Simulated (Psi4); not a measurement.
# CHF3 (trifluoromethane), step by step

Wanted: a structure relaxation (HF/aug-cc-pVDZ), then the harmonic vibrations of CHF3 (trifluoromethane). 

Program for the calculation: Psi4 1.11.

**Measured values to compare with.**

NIST CCCBDB quotes, for the gas: dipole moment 1.65 D.

The runs below are set against these values where they give the same quantity.

**1. Starting point**

The species is CHF3 (5 atoms), meant as a singlet with charge 0. SMILES: `FC(F)F`. The coordinates come from a GFN2-xTB (4 decimals) relaxation. The run starts from this shape.

Bond lengths: F1–C2 1.328 Å, C2–F3 1.328 Å, C2–F4 1.328 Å, C2–H5 1.104 Å. Angles: F1–C2–F3 108.4°, F1–C2–F4 108.4°, F3–C2–F4 108.4°, F1–C2–H5 110.5°, F3–C2–H5 110.5°, F4–C2–H5 110.5°.

**2. A structure relaxation at HF/aug-cc-pVDZ (density fitting) (run 1)**

chf3.sdf reads:

```

     RDKit          3D

  5  4  0  0  0  0  0  0  0  0999 V2000
   -0.6677   -0.3324    1.0751 F   0  0  0  0  0  0  0  0  0  0  0  0
    0.0190    0.0546    0.0068 C   0  0  0  0  0  0  0  0  0  0  0  0
    1.0424   -0.7749   -0.1574 F   0  0  0  0  0  0  0  0  0  0  0  0
   -0.7713   -0.0388   -1.0564 F   0  0  0  0  0  0  0  0  0  0  0  0
    0.3776    1.0915    0.1320 H   0  0  0  0  0  0  0  0  0  0  0  0
  2  1  1  0
  3  2  1  0
  4  2  1  0
  5  2  1  0
M  END
$$$$
```

chf3_ase.py reads:

```python
import numpy as np
from ase.calculators.psi4 import Psi4
from ase.io import read
from ase.optimize import BFGS

mol = read('chf3.sdf')
calc = Psi4(atoms=mol, method='hf', basis='aug-cc-pVDZ', memory='1600MB', num_threads=1, charge=0, multiplicity=1, label='calc')
mol.calc = calc

opt = BFGS(mol)
done = opt.run(fmax=0.02, steps=60)
print('converged:', done)
for s, p in zip(mol.symbols, mol.positions):
    print(f'{s:2s} {p[0]:12.6f} {p[1]:12.6f} {p[2]:12.6f}')
```

Launch:

```console
python chf3_ase.py
```

calc.dat:

```text
gradient() will perform analytic gradient computation.

   => Loading Basis Set <=

    Name: AUG-CC-PVDZ
    Role: ORBITAL
    Keyword: BASIS

         ---------------------------------------------------------
                                   SCF
                              RHF Reference
                        1 Threads,   1525 MiB Core
         ---------------------------------------------------------

  ==> Geometry <==

    Molecular point group: c1
    Full point group: C1

    Geometry (in Angstrom), charge = 0, multiplicity = 1:

       Center              X                  Y                   Z               Mass
    ------------   -----------------  -----------------  -----------------  -----------------
         F           -0.565514515415    -0.046367122141     1.103106621020    18.998403162730
         C            0.117864655829     0.340701601514     0.041208283844    12.000000000000
         F            1.134622247951    -0.486331757482    -0.122117673521    18.998403162730
         F           -0.668458892484     0.245510882782    -1.015724191533    18.998403162730
         H            0.469463950892     1.357074973916     0.164130438011     1.007825032230

  Running in c1 symmetry.

  Rotational constants: A =      0.35242  B =      0.35242  C =      0.19352 [cm^-1]
  Rotational constants: A =  10565.35098  B =  10565.28577  C =   5801.49050 [MHz]
  Nuclear repulsion =  135.105312035700337

  Charge       = 0
  Multiplicity = 1
  Electrons    = 34
  Nalpha       = 17
  Nbeta        = 17

  ==> Algorithm <==

  SCF Algorithm Type is DF.
  DIIS enabled.
  MOM disabled.
  Fractional occupation disabled.
  Guess Type is SAD.
  Energy threshold   = 1.00e-08
  Density threshold  = 1.00e-08
  Integral threshold = 1.00e-12

  ==> Primary Basis <==

  Basis Set: AUG-CC-PVDZ
    Blend: AUG-CC-PVDZ
    Number of shells: 41
    Number of basis functions: 101
    Number of Cartesian functions: 109
    Spherical Harmonics?: true
    Max angular momentum: 2

   => Loading Basis Set <=

    Name: (AUG-CC-PVDZ AUX)
    Role: JKFIT
    Keyword: DF_BASIS_SCF

  ==> Integral Setup <==

  DFHelper Memory: AOs need 0.031 GiB; user supplied 1.118 GiB.
  SCF_SUBTYPE=INCORE selected. In-core MEM_DF algorithm will be used.
  Using in-core AOs.

  ==> MemDFJK: Density-Fitted J/K Matrices <==

    J tasked:                   Yes
    K tasked:                   Yes
    wK tasked:                   No
    Memory [MiB]:              1144
    Algorithm:                 Core
    Schwarz Cutoff:           1E-12
    Mask sparsity (%):       0.0000
    Fitting Condition:        1E-10

   => Auxiliary Basis Set <=

  Basis Set: (AUG-CC-PVDZ AUX)
    Blend: AUG-CC-PVDZ-JKFIT
    Number of shells: 124
    Number of basis functions: 376
    Number of Cartesian functions: 439
    Spherical Harmonics?: true
    Max angular momentum: 3

  Minimum eigenvalue in the overlap matrix is 7.1069568183E-04.
  Reciprocal condition number of the overlap matrix is 9.3548688193E-05.
    Using symmetric orthogonalization.

  ==> Pre-Iterations <==

  SCF Guess: Superposition of Atomic Densities via on-the-fly atomic UHF (no occupation information).

   -------------------------
    Irrep   Nso     Nmo
   -------------------------
     A        101     101
   -------------------------
    Total     101     101
   -------------------------

  ==> Iterations <==

                           Total Energy        Delta E     RMS |[F,P]|

   @DF-RHF iter SAD:  -336.30358701122248   -3.36304e+02   0.00000e+00
   @DF-RHF iter   1:  -336.73631762429579   -4.32731e-01   4.48429e-03 DIIS/ADIIS
   @DF-RHF iter   2:  -336.79310655538961   -5.67889e-02   2.60635e-03 DIIS/ADIIS
   @DF-RHF iter   3:  -336.81444499674791   -2.13384e-02   3.07129e-04 DIIS/ADIIS
   @DF-RHF iter   4:  -336.81515782397662   -7.12827e-04   7.39742e-05 DIIS
   @DF-RHF iter   5:  -336.81519751690303   -3.96929e-05   2.08385e-05 DIIS
   @DF-RHF iter   6:  -336.81520204111297   -4.52421e-06   2.68295e-06 DIIS
   @DF-RHF iter   7:  -336.81520212810983   -8.69969e-08   4.40694e-07 DIIS
   @DF-RHF iter   8:  -336.81520213051925   -2.40942e-09   7.23401e-08 DIIS
   @DF-RHF iter   9:  -336.81520213057973   -6.04814e-11   1.49321e-08 DIIS
   @DF-RHF iter  10:  -336.81520213058263   -2.89901e-12   2.75037e-09 DIIS
  Energy and wave function converged.

  ==> Post-Iterations <==

    Orbital Energies [Eh]
    ---------------------

    Doubly Occupied:

       1A    -26.357636     2A    -26.357635     3A    -26.357605
       4A    -11.515989     5A     -1.753345     6A     -1.652685
       7A     -1.652683     8A     -0.998494     9A     -0.858381
      10A     -0.836952    11A     -0.836952    12A     -0.717484
      13A     -0.717484    14A     -0.672210    15A     -0.672210
      16A     -0.654483    17A     -0.597603

    Virtual:

      18A      0.034322    19A      0.087830    20A      0.087830
      21A      0.090663    22A      0.159778    23A      0.237772
      24A      0.237773    25A      0.250256    26A      0.250256
      27A      0.261384    28A      0.312973    29A      0.312973
      30A      0.322706    31A      0.339291    32A      0.351406
      33A      0.357490    34A      0.357490    35A      0.447873
      36A      0.495124    37A      0.495126    38A      0.530941
      39A      0.534281    40A      0.534282    41A      0.583596
      42A      0.603279    43A      0.673227    44A      0.673229
      45A      0.760766    46A      0.760767    47A      0.859410
      48A      0.938150    49A      0.938151    50A      1.074996
      51A      1.284833    52A      1.284834    53A      1.422767
      54A      1.439732    55A      1.477517    56A      1.477519
      57A      1.483182    58A      1.516197    59A      1.516198
      60A      1.586717    61A      1.602226    62A      1.602226
      63A      1.702433    64A      1.708414    65A      1.708415
      66A      1.821042    67A      1.821045    68A      1.836144
      69A      1.920170    70A      1.920174    71A      1.987132
      72A      1.987134    73A      2.116742    74A      2.174852
      75A      2.327038    76A      2.333318    77A      2.333323
      78A      2.541926    79A      2.571442    80A      2.571446
      81A      2.762405    82A      2.762406    83A      2.863106
      84A      3.429269    85A      3.429273    86A      3.673402
      87A      4.895741    88A      4.902593    89A      4.902594
      90A      4.924294    91A      4.932800    92A      4.932801
      93A      4.956769    94A      4.971478    95A      4.971480
      96A      5.036768    97A      5.042233    98A      5.042234
      99A      5.168653   100A      5.229440   101A      5.229441

    Final Occupation by Irrep:
              A
    DOCC [    17 ]
    NA   [    17 ]
    NB   [    17 ]

  @DF-RHF Final Energy:  -336.81520213058263

   => Energetics <=

    Nuclear Repulsion Energy =            135.1053120357003365
    One-Electron Energy =                -737.4213664691918666
    Two-Electron Energy =                 265.5008523029089247
    Total Energy =                       -336.8152021305826338

Computation Completed

Properties will be evaluated at   0.000000,   0.000000,   0.000000 [a0]

Properties computed using the SCF density matrix

 Multipole Moments:

 ------------------------------------------------------------------------------------
     Multipole            Electronic (a.u.)      Nuclear  (a.u.)        Total (a.u.)
 ------------------------------------------------------------------------------------

 L = 1.  Multiply by 2.5417464519 to convert [e a0] to [Debye]
 Dipole X            :         -0.3023634            0.5338315            0.2314681
 Dipole Y            :         -0.8740656            1.5431364            0.6690707
 Dipole Z            :         -0.1057038            0.1866349            0.0809311
 Magnitude           :                                                    0.7125889

 ------------------------------------------------------------------------------------

	total time  =          1 seconds =       0.02 minutes

         ------------------------------------------------------------
                                   SCF GRAD
         ------------------------------------------------------------

  ==> Geometry <==

    Molecular point group: c1
    Full point group: C1

    Geometry (in Angstrom), charge = 0, multiplicity = 1:

       Center              X                  Y                   Z               Mass
    ------------   -----------------  -----------------  -----------------  -----------------
         F           -0.565514515415    -0.046367122141     1.103106621020    18.998403162730
         C            0.117864655829     0.340701601514     0.041208283844    12.000000000000
         F            1.134622247951    -0.486331757482    -0.122117673521    18.998403162730
         F           -0.668458892484     0.245510882782    -1.015724191533    18.998403162730
         H            0.469463950892     1.357074973916     0.164130438011     1.007825032230

  Nuclear repulsion =  135.105312035700337

  ==> Basis Set <==

  Basis Set: AUG-CC-PVDZ
    Blend: AUG-CC-PVDZ
    Number of shells: 41
    Number of basis functions: 101
    Number of Cartesian functions: 109
    Spherical Harmonics?: true
    Max angular momentum: 2

  ==> DFJKGrad: Density-Fitted SCF Gradients <==

    Gradient:                    1
    J tasked:                  Yes
    K tasked:                  Yes
    wK tasked:                  No
    Integrals threads:           1
    Memory [MiB]:             1144
    Schwarz Cutoff:          1E-12
    Fitting Condition:       1E-10

   => Auxiliary Basis Set <=

  Basis Set: (AUG-CC-PVDZ AUX)
    Blend: AUG-CC-PVDZ-JKFIT
    Number of shells: 124
    Number of basis functions: 376
    Number of Cartesian functions: 439
    Spherical Harmonics?: true
    Max angular momentum: 3

  -Total Gradient:
     Atom            X                  Y                   Z
    ------   -----------------  -----------------  -----------------
       1       -0.000032928141    -0.000037571983     0.000036374339
       2        0.000047748082     0.000128614169     0.000018914847
       3        0.000028898415    -0.000054042014    -0.000008664428
       4       -0.000039050723    -0.000026451627    -0.000044883766
       5       -0.000004667634    -0.000010548546    -0.000001740991

	total time  =          1 seconds =       0.02 minutes
```

Standard output:

```text
Step     Time          Energy          fmax
BFGS:    0 hh:mm:ss    -9165.194711        0.813329
BFGS:    1 hh:mm:ss    -9165.206999        0.194099
BFGS:    2 hh:mm:ss    -9165.208174        0.087804
BFGS:    3 hh:mm:ss    -9165.208399        0.032562
BFGS:    4 hh:mm:ss    -9165.208466        0.026987
BFGS:    5 hh:mm:ss    -9165.208484        0.007121
converged: True
F     -0.663110    -0.328485     1.069006
C      0.020269     0.058584     0.007108
F      1.037027    -0.768449    -0.156218
F     -0.766054    -0.036607    -1.049825
H      0.371868     1.074957     0.130030
```

Wall time 17 s (1 thread of Intel Xeon Platinum 8175M at 2.50GHz (Skylake/Cascade Lake), shared host); peak memory 0.26 GiB.

Steps, from the record of the run:

```csv
step,energy from the first frame kept (eV),largest force (eV/Å)
0,0.0000,0.8133
1,-0.0123,0.1941
2,-0.0135,0.0878
3,-0.0137,0.0326
4,-0.0138,0.0270
5,-0.0138,0.0071
```

After the run. Bond lengths: F1–C2 1.321 Å, C2–F3 1.321 Å, C2–F4 1.321 Å, C2–H5 1.082 Å. Angles: F1–C2–F3 108.3°, F1–C2–F4 108.3°, F3–C2–F4 108.3°, F1–C2–H5 110.6°, F3–C2–H5 110.6°, F4–C2–H5 110.6°.

**3. Vibrational wavenumbers at HF/aug-cc-pVDZ (density fitting) (run 2)**

chf3.sdf reads:

```

     RDKit          3D

  5  4  0  0  0  0  0  0  0  0999 V2000
   -0.6645   -0.3323    1.0685 F   0  0  0  0  0  0  0  0  0  0  0  0
    0.0189    0.0547    0.0066 C   0  0  0  0  0  0  0  0  0  0  0  0
    1.0357   -0.7723   -0.1567 F   0  0  0  0  0  0  0  0  0  0  0  0
   -0.7674   -0.0405   -1.0503 F   0  0  0  0  0  0  0  0  0  0  0  0
    0.3705    1.0711    0.1296 H   0  0  0  0  0  0  0  0  0  0  0  0
  2  1  1  0
  3  2  1  0
  4  2  1  0
  5  2  1  0
M  END
$$$$
```

run_ase.py reads:

```python
import numpy as np
from ase.calculators.psi4 import Psi4
from ase.io import read
from ase.vibrations import Vibrations

a = read('chf3.sdf')
calc = Psi4(atoms=a, method='hf', basis='aug-cc-pVDZ', memory='1600MB', num_threads=1, charge=0, multiplicity=1, label='calc')
a.calc = calc

vib = Vibrations(a, delta=0.01)
vib.run()
vib.summary()
```

Launch:

```console
python run_ase.py
```

calc.dat (excerpt; [...] marks lines left out):

```text
[...]
  Running in c1 symmetry.
[...]
  Nuclear repulsion =  135.099405252311016
[...]
  Multiplicity = 1
[...]
  Nalpha       = 17
  Nbeta        = 17
[...]
    Number of basis functions: 101
[...]
   @DF-RHF iter   1:  -336.73625656553065   -4.33131e-01   4.48559e-03 DIIS/ADIIS
[...]
   @DF-RHF iter  10:  -336.81518738607548   -5.17275e-12   8.94006e-09 DIIS
[...]
    Orbital Energies [Eh]
    ---------------------
    Doubly Occupied:
       1A    -26.357995     2A    -26.357680     3A    -26.357259
       4A    -11.516100     5A     -1.753360     6A     -1.652831
       7A     -1.652577     8A     -0.998355     9A     -0.858245
      10A     -0.836993    11A     -0.836939    12A     -0.717549
      13A     -0.717441    14A     -0.672303    15A     -0.672152
      16A     -0.654498    17A     -0.597366
[...]
  @DF-RHF Final Energy:  -336.81518738607548
   => Energetics <=
    Nuclear Repulsion Energy =            135.0994052523110156
    One-Electron Energy =                -737.4098971650529393
    Two-Electron Energy =                 265.4953045266664162
    Total Energy =                       -336.8151873860754790
[...]
 Multipole Moments:
 ------------------------------------------------------------------------------------
     Multipole            Electronic (a.u.)      Nuclear  (a.u.)        Total (a.u.)
 ------------------------------------------------------------------------------------
 L = 1.  Multiply by 2.5417464519 to convert [e a0] to [Debye]
 Dipole X            :         -0.3024845            0.5338128            0.2313282
 Dipole Y            :         -0.8742946            1.5431222            0.6688276
 Dipole Z            :         -0.1152866            0.1963314            0.0810448
 Magnitude           :                                                    0.7123281
[...]
  -Total Gradient:
     Atom            X                  Y                   Z
    ------   -----------------  -----------------  -----------------
       1        0.000465227462     0.000711987176    -0.000171227837
       2       -0.000212432998    -0.000570808110    -0.001213012428
       3        0.000074695675    -0.000191915961     0.000170128035
       4       -0.000554429194    -0.000620001081    -0.000334916039
       5        0.000226939055     0.000670737976     0.001549028271
[...]
```

Standard output:

```text
---------------------
  #    meV     cm^-1
---------------------
  0    0.7i      5.9i
  1    0.6i      4.5i
  2    0.0i      0.0i
  3    0.0       0.0
  4    0.0       0.4
  5    0.7       5.5
  6   67.2     542.2
  7   67.2     542.2
  8   92.6     746.9
  9  152.1    1226.8
 10  158.4    1277.4
 11  158.4    1277.5
 12  187.2    1509.8
 13  187.2    1510.1
 14  416.0    3355.1
---------------------
Zero-point energy: 0.744 eV
```

Wall time 77 s (1 thread of Intel Xeon Platinum 8175M at 2.50GHz (Skylake/Cascade Lake), shared host); peak memory 0.32 GiB.

**4. What came out**

| quantity | value |
| --- | --- |
| run 1, HF/aug-cc-pVDZ: total energy at the end | -336.81520 Eh |
| run 1, HF/aug-cc-pVDZ: dipole moment | 1.81 D |
| run 1, HF/aug-cc-pVDZ: HOMO energy | -16.26 eV |
| run 1, HF/aug-cc-pVDZ: LUMO energy | 0.93 eV |
| run 1, HF/aug-cc-pVDZ: HOMO–LUMO gap | 17.20 eV |

**Reading.** The optimisation (run 1, HF/aug-cc-pVDZ) took 5 steps and changed the energy by -0.014 eV. Experiment gives 1.65 D for the dipole moment (NIST CCCBDB), so the computed value is 0.16 D (10 %) too high.
